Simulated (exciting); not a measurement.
Cu3Pd: band structure with WC

Cu3Pd:

```
Pd Cu
1.0
     3.69700    0.00000    0.00000
     0.00000    3.69700    0.00000
     0.00000    0.00000    3.65900
Pd Cu
1 3
Direct
  0.00000 0.00000 0.00000
  0.50000 0.50000 0.00000
  0.50000 0.00000 0.50000
  0.00000 0.50000 0.50000
```

* Program: exciting sodium
* Task: band structure
* Functional: WC
* Potentials or basis: all-electron LAPW+lo, shipped species files, valence relativity iora*
* rgkmax: 8
* k mesh: 5 × 5 × 5
* Occupations: gaussian, width 0.136 eV
* Spin: no spin polarisation
* outputlevel: normal
* gmaxvr (cutoff of density and potential): 14 1/bohr
* lmaxapw (and lmaxmat): 10
* lmaxvr: 8
* nempty: 30
* Valence relativity: iora*
* epsengy: 1e-05 Ha
* epspot: 1e-05 Ha
* maxscl: 60
* Muffin-tin radii: Pd 2.3, Cu 2.0 bohr

| Quantity | Value |
| --- | --- |
| Band gap on the k mesh | none (metal or under the smearing width) |
| All electrons inside the program's atomic spheres | Pd 44.36; Cu 27.35 (radii Pd 2.3, Cu 2.0 bohr) |
| Density of states at the Fermi level | 1.39 states/eV per cell |

Levels at the corners of the path, in eV from the Fermi level:
```tsv
point	band 32	band 33	band 34	band 35	band 36	band 37	band 38	band 39
Γ	-0.57	-0.52	-0.52	1.81	1.81	2.02	8.08	8.08
X	-1.65	-1.34	-1.32	-0.55	6.74	6.91	6.94	7.09
M	-1.76	-1.76	-0.15	-0.15	0.92	1.05	9.26	10.61
Γ	-0.57	-0.52	-0.52	1.81	1.81	2.02	8.08	8.08
Z	-1.63	-1.36	-1.35	-0.60	6.82	6.82	7.02	7.02
R	-1.73	-1.72	-0.11	-0.11	0.99	1.10	9.13	10.42
A	-1.02	-0.90	-0.86	-0.34	-0.34	-0.32	4.70	4.74
Z	-1.63	-1.36	-1.35	-0.60	6.82	6.82	7.02	7.02
X	-1.65	-1.34	-1.32	-0.55	6.74	6.91	6.94	7.09
R	-1.73	-1.72	-0.11	-0.11	0.99	1.10	9.13	10.42
M	-1.76	-1.76	-0.15	-0.15	0.92	1.05	9.26	10.61
A	-1.02	-0.90	-0.86	-0.34	-0.34	-0.32	4.70	4.74
```

Wall time 2.5 min on 1 thread of AMD EPYC 7R43 64-Core Processor (Zen 3) (shared host), peak memory 0.19 GiB.
